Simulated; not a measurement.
BePd:

```xyz
2
Lattice="2.8130 0.0000 0.0000 0.0000 2.8130 0.0000 0.0000 0.0000 2.8130" Properties=species:S:1:pos:R:3 pbc="T T T"
Pd    1.4065    1.4065    1.4065
Be    0.0000    0.0000    0.0000
```

Base run:

* Program: an electronic-structure code
* Functional: PBEsol
* Potentials or basis: all-electron LAPW, scalar-relativistic
* Cutoff: 254 eV (chosen from the basis error)
* Basis error allowed: 0.001 eV/atom
* k mesh: 9 × 9 × 9
* Occupations: fermi-dirac, width 0.05 eV
* Spin: no spin polarisation

Its results: pressure -3.1 GPa.

Problem. The run is repeated on the same cell with these changes: functional from PBEsol to r2SCAN. What comes out?

Solution. Pressure -0.2 GPa.

Time and hardware: of two timed runs behind this (inputs of 2 atoms), the shorter took 9.2 s of wall time and the longer 9.8 s, on one thread of Arm Neoverse V1. The hosts were shared, and the program was a development build.
